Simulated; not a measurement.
# CrTe2 (P-3m1): relaxation of cell and atoms with PBEsol

Aim: the relaxation of cell and atoms of CrTe2 with PBEsol.

Program: an electronic-structure code. These are calculated values, not measurements. Logs are shortened: lines on timing, memory, paths and dates and some standing lists are left out, and cuts for length are marked.

## 1. The structure

Symmetry: P-3m1, No. 164, trigonal system. Conventional cell: a = 3.863 Å, b = 3.863 Å, c = 6.200 Å, α = 90.00°, β = 90.00°, γ = 120.00°. Te (site symmetry 3m) is surrounded by 3 Cr at 2.71 Å. Around Cr (site symmetry -3m) lie 6 Te at 2.71 Å.

The cell is a database's computed one.

## 2. Relaxation of cell and atoms, PBEsol, collinear spin, ferromagnetic start

Input file input.yaml:

```yaml
crystal:
  lattice:
    - [3.8632595901, 0.0, 0.0]
    - [-1.9316297951, 3.3456809465, 0.0]
    - [0.0, 0.0, 6.1995532122]
  atoms:
    - { symbol: Te, position: [0.6666666667, 0.3333333333, 0.74787547] }
    - { symbol: Te, position: [0.3333333333, 0.6666666667, 0.25212453] }
    - { symbol: Cr, position: [0.0, 0.0, 0.5], spin: 3.0 }
hamiltonian:
  xc: pbesol
  pseudopotentials: { kind: paw }
magnetization:
  spin_polarized: true
kpoints:
  mp_grid: { grid: [8, 8, 5] }
scf:
  occupations: { method: fermi_dirac, width: 0.05 }
output:
  forces: true
  stress: true
  write_density: true
  write_potential: true
  elf: true
  volumetric_format: npy
relax:
  f_tol: 0.01
  max_steps: 40
  cell: { stress_tol: 0.05 }
```

Potentials or basis: built-in PAW.

Started as:

```sh
$ dft run input.yaml --threads 2 --pin off --max-ram 5632MiB --backend cpu --events-out ev --progress --plain --runs-dir out
```

Standard output:

```text
Warning: RAYON_NUM_THREADS=2 ignored (pool sized by the plan → 2); use --threads N
Engine: dft, x86_64-unknown-linux-gnu
Pseudopotentials: kind: paw
Pseudopotential: Te, paw, valence charge 16, recommended cutoff 420 eV (normal), Te.paw
Pseudopotential: Cr, paw, valence charge 14, recommended cutoff 420 eV (normal), Cr.paw
Functional definition: PBEsol
  exchange = pbesol_x
  correlation = pbesol_c
Crystal: 3 atoms, lattice volume = 80.131 Å³
Basis set: ecut = 420 eV, 1557 PW (Γ), exchange–correlation on 54×54×90 points (8 copies of the dense FFT grid, shifted against one another)
Bands: 30, of which v1, the nominal top of the filled ones, is band 23 counted from 1 (22 counted from 0)
Symmetry: 12 space group operations
Space group: P-3m1 (ITA 164), of the structure as read, at distance tolerance 4.3e-5 Å
Magnetic group: BNS 164.85 (UNI 1315), of the structure as read, at distance tolerance 4.3e-5 Å
k-points: 40 of 320
Non-local potential: Te, projectors of the file, l = 0: 2, l = 1: 2, l = 2: 2, l = 3: 2
Non-local potential: Cr, projectors of the file, l = 0: 3, l = 1: 2, l = 2: 3, l = 3: 1
PAW form: soft (Blöchl's): semilocal exchange-correlation on the pseudo side does not see the compensation charge
PAW frozen core: Te, regenerated for the run's functional, and the local potential with it (the file was generated under x = pbe(κ = 0.804, μ = 0.2195149727645171), c = pbe(β = 0.06672455060314922))
PAW frozen core: Cr, regenerated for the run's functional, and the local potential with it (the file was generated under x = pbe(κ = 0.804, μ = 0.2195149727645171), c = pbe(β = 0.06672455060314922))
PAW one-centre angular grid: Te, 590 points (default); XC on 64 Gauss nodes
PAW one-centre angular grid: Cr, 590 points (default); XC on 64 Gauss nodes
Initial density: superposition of atomic densities (chi_scale 0.1, normalization cell)
Starting moments: Σ|m| = 3 μB on 1 of 3 sites
Initial wavefunctions: pseudopotential atomic-orbital guess
Functional: x = pbesol(κ = 0.804, μ = 0.12345679012345678), c = pbesol(β = 0.046)
SCF iter   1: F=—  HF=-17153.309545 eV  |F-HF|=—  |Δ(HF+E_count)|=         —  Δρ=4.39e-2 (↑4.39e-2 ↓3.20e-2)  dr2=4.53e0  dr2_m=1.11e-1  M=2.364 μB ∫|m|=3.022 μB  β_m=0.30  ethr=3.10e-3  ⟨swp⟩=6.6  Hψ=10442  notcnv=0
Mixer restart at iter 1: flushing history
[... 110 lines left out ...]
SCF 7 converged in 10 iterations: F = -17152.667099 eV  dr2 = 1.84e-11
relax step   7: F+E_penalty+E_count = -17152.66709913 eV  Δ(F+E_penalty+E_count) = +1.442e-3 eV  max|allowed force component| = 7.585e-4 eV/Å  Δτ_max = 0.0000 Å  P = +0.003 GPa  Ω = 72.962 Å³  stress off target by 8.94e-3 GPa  SCF on the basis re-selected at this cell (its energy is not comparable with the rows above)  (10 SCF iters)
basis re-selected at this cell: Δ(F+E_penalty+E_count) = +1.442e-3 eV, ΔP = -0.005 GPa vs the last step (what re-selecting the basis moved, of the pressure what is left beyond the Pulay correction that the steps carried, after the strain that the cell walked since its last selection, with what the two solves' SCF thresholds leave and, on support functions, any second-order correction that the steps lacked; it is no measure of the basis error at this ecutwfc). The dense FFT grid was sized anew with the basis: this SCF ran on 27×27×40 points, the steps before it on 27×27×45, so part of this shift can come from that change (see relax.cell in the input reference). This SCF's stress stands 8.94e-3 GPa from its target on what of the cell is left free (relax.cell.stress_tol is 5.00e-2 GPa) and its largest allowed force component is 7.59e-4 eV/Å (relax.f_tol is 1.00e-2 eV/Å): within both
SCF converged after 10 iterations
Magnetization: 2.4243 μB (24.2121 up, 21.7879 down)
Absolute magnetization: 3.2257 μB (∫|ρ↑−ρ↓|, with the PAW one-centre terms)
Spin contamination: 0.2224 ħ² per cell (⟨S²⟩ above its minimum at these occupations)
Per-site moments (μB) at R_I (Å): [(-0.12081307062858669, 1.0961932186591878), (-0.12081307062858666, 1.0961932186591876), (2.5791618412534074, 1.0961932186591876)]
Free energy (F): -17152.667099 eV
Harris-Foulkes:  -17152.667099 eV  (|F-HF|=1.82e-11)
Internal energy: -17152.651264 eV  (E = F + TS)
E sigma→0 (E₀):  -17152.659182 eV
Entropy (-TS):   -0.015835 eV (-5.278 meV/atom)
Fermi energy:    11.168695 eV
--- Per-component energies (eV) ---
  E_band       = -690.633804
  E_kinetic    = 705.965113
  E_local      = -4146.353000  (includes V_loc(G=0)·N_el)
  E_nonlocal   = -531.116715
  E_hartree    = 2335.598777
  E_xc         = -385.293114
  E_vxc        = -385.842605  (∫ρ·V_xc dr)
  E_paw        = -10340.213606  (= ΣΔE_a)
  E_vpaw       = -1004.484359  (= ΣTr[D̂ρ^β])
  E_aug_tail   = 0.000009  (compensation charges beyond the density's cutoff)
  E_ewald      = -4792.148358
  E_core_change = 0.909630  (= ΣΔE_core)
  E_smearing   = -0.015835  (= −TS)
  E_closure    = 0.000000  (closes the sum)
  Σ components = -17152.667099   (vs F -17152.667099, Δ=0.00e0)
--- Forces (eV/Å), atoms counted from 1 ---
  atom   1  Te    -0.00000000    -0.00000000     0.00075852
  atom   2  Te     0.00000000     0.00000000    -0.00075852
  atom   3  Cr     0.00000000     0.00000000     0.00000000
  max |Σ_I F_I| component: 1.16e-18 eV/Å
--- Stress (GPa, compression-positive) ---
        0.000525      -0.000000      -0.000000
       -0.000000       0.000525      -0.000000
       -0.000000      -0.000000       0.008944
  P = ⅓ Tr σ = 0.0033 GPa (0.033 kbar)
--- Band table (eV; the first three rows and the last of 80) ---
  k-point 0 ↑: bands = ["-61.0032", "-32.4971", "-32.4927", "-32.4927", "-25.3650", "-25.3650", "-25.3563", "-25.3563", "-25.3482", "-25.3482", "-25.3451", "-25.3423", "-25.3423", "-25.3422", "-1.7030", "0.5071", "5.5133", "8.5466", "8.5466", "9.9422", "9.9422", "10.1608", "12.3269", "12.3269", "12.8270", "13.6810", "13.6810", "15.9655", "17.7137", "18.5713"]
  k-point 1 ↑: bands = ["-61.0032", "-32.4971", "-32.4927", "-32.4927", "-25.3639", "-25.3639", "-25.3569", "-25.3569", "-25.3482", "-25.3482", "-25.3449", "-25.3428", "-25.3428", "-25.3424", "-1.5682", "0.1822", "6.0862", "8.5686", "8.5686", "9.9379", "9.9379", "10.0322", "12.0583", "12.1588", "12.1588", "13.8990", "13.8990", "16.1157", "18.2114", "18.4244"]
  k-point 2 ↑: bands = ["-61.0032", "-32.4971", "-32.4927", "-32.4927", "-25.3615", "-25.3615", "-25.3587", "-25.3587", "-25.3483", "-25.3483", "-25.3444", "-25.3434", "-25.3434", "-25.3429", "-1.2030", "-0.4420", "7.3719", "8.6057", "8.6057", "9.2987", "9.9312", "9.9312", "11.1489", "11.9420", "11.9420", "14.2101", "14.2101", "16.4694", "18.0984", "18.1791"]
  k-point 39 ↓: bands = ["-58.3456", "-29.9207", "-29.8649", "-29.8623", "-25.3903", "-25.3890", "-25.3856", "-25.3838", "-25.3789", "-25.3775", "-25.3765", "-25.3744", "-25.3655", "-25.3649", "0.5341", "0.6273", "6.4371", "6.7057", "7.5785", "8.1827", "9.7897", "10.0258", "12.5719", "12.9756", "13.0370", "14.0437", "14.6440", "17.0693", "17.8454", "18.2039"]
--- Relaxed structure (6 steps of the walk, 6 accepted, 1 SCFs on fresh bases) ---
  F+E_penalty+E_count = -17152.66709913 eV   max|allowed force component| = 7.585e-4 eV/Å   (the final SCF, on the basis selected at the relaxed cell)
  cell:  # Å, volume = 72.9622 Å³
    - [3.7616469487994166, 2.8108204077738926e-11, -2.4161439791593863e-33]
    - [-1.8808234744240506, 3.2576818177144617, 1.606632382958343e-33]
    - [-3.8772991608973295e-33, 7.385331735042531e-34, 5.9540297389074]
  atoms:
    - { symbol: Te, position: [0.6666666666666667, 0.3333333333333333, 0.7572110149109015] }
    - { symbol: Te, position: [0.3333333333333333, 0.6666666666666666, 0.24278898508909874] }
    - { symbol: Cr, position: [1.6033413616232078e-34, -1.6729730032539558e-34, 0.5] }
```

rho_z.tsv:

```text
# z_ang	rho[e/angstrom^3]	rho_spin[e/angstrom^3]
# format = dft-planar-average/11
# lattice	3.761646949	0.000000000	-0.000000000
# lattice	-1.880823474	3.257681818	0.000000000
# lattice	-0.000000000	0.000000000	5.954029739
# sites	3
# site	52	1.880823474	1.085893939	4.508456901
# site	52	-0.000000000	2.171787878	1.445572837
# site	24	-0.000000000	-0.000000000	2.977014869
0.000000	9.112042e-2	-9.540171e-4
0.148851	9.712416e-2	-1.233798e-3
0.297701	1.150461e-1	-2.102068e-3
0.446552	1.463577e-1	-3.465311e-3
0.595403	1.920047e-1	-5.178469e-3
0.744254	2.724138e-1	-6.871704e-3
[... 32 lines left out ...]
5.656328	1.150461e-1	-2.102068e-3
5.805179	9.712416e-2	-1.233798e-3
```

v_z.tsv:

```text
# z_ang	v_es[eV]	v_tot_up[eV]	v_tot_dn[eV]
# format = dft-planar-average/11
# xc	pbesol
# density_cutoff_ev	1680
# datasets	Te=:simpson_from_first_knot:soft:shift=-1325009	Cr=:simpson_from_first_knot:soft:shift=-673940
# lattice	3.761646949	0.000000000	-0.000000000
# lattice	-1.880823474	3.257681818	0.000000000
# lattice	-0.000000000	0.000000000	5.954029739
# sites	3
# site	52	1.880823474	1.085893939	4.508456901
# site	52	-0.000000000	2.171787878	1.445572837
# site	24	-0.000000000	-0.000000000	2.977014869
0.000000	1.415507e1	6.818643e0	6.818613e0
0.148851	1.396758e1	6.546202e0	6.533537e0
0.297701	1.337628e1	5.699815e0	5.656777e0
0.446552	1.215895e1	4.069202e0	3.985052e0
0.595403	1.049551e1	1.877298e0	1.750782e0
0.744254	9.201626e0	-2.989498e-2	-1.926772e-1
[... 32 lines left out ...]
5.656328	1.337628e1	5.699815e0	5.656777e0
5.805179	1.396758e1	6.546202e0	6.533537e0
```

It took 23 s on 2 threads of Intel Xeon 6975P-C (Granite Rapids), shared host; peak memory 0.54 GiB.

Results:

```yaml
Free_energy: -17152.6671 eV
Relaxed_volume: 24.32 Å³/atom
Relaxed_cell: a = 3.762 Å, b = 3.762 Å, c = 5.954 Å, α = 90.00°, β = 90.00°, γ = 120.00°
Space_group_after_relaxing_to_0.05_Å: P-3m1 (No. 164)
Energy_gained_by_relaxing: 26.2 meV/atom
Ionic_steps: 7
Pressure_after_relaxing: 0.0 GPa
Band_gap_on_the_k_mesh: none (metal or under the smearing width)
Net_moment: 2.42 μB per cell
Absolute_moment: 3.23 μB per cell
Site_moments: Te -0.12; Cr +2.58 μB
```

The path:
| step | energy change (eV) | largest force (eV/Å) | volume (Å³) |
| --- | --- | --- | --- |
| 1 | 0.0000 | 0.2354 | 80.13 |
| 2 | -0.0480 | 0.0192 | 69.18 |
| 3 | -0.0692 | 0.2666 | 71.54 |
| 4 | -0.0795 | 0.0318 | 72.81 |
| 5 | -0.0800 | 0.0065 | 72.88 |
| 6 | -0.0801 | 0.0005 | 72.96 |
| 7 | -0.0787 | 0.0008 | 72.96 |

Final structure:
```
CELL_PARAMETERS angstrom
3.76165 0.00000 0.00000
-1.88082 3.25768 0.00000
0.00000 0.00000 5.95403
ATOMIC_POSITIONS crystal
Te 0.66667 0.33333 0.75721
Te 0.33333 0.66667 0.24279
Cr 0.00000 0.00000 0.50000
```

Caveat: the plane-wave basis is chosen anew once the cell has moved, so the energies of steps on either side of that aren't comparable; this functional lacks dispersion, which binds the layers, so the pressure and a relaxed spacing across them are unreliable; a cell with one magnetic atom can't hold antiferromagnetic order, which such compounds often take; the PAW data sets come from PBE, with cores solved anew for the run's functional, which leaves a small shift of forces and pressure. Spin-orbit coupling is left out, which matters for the levels of Te.
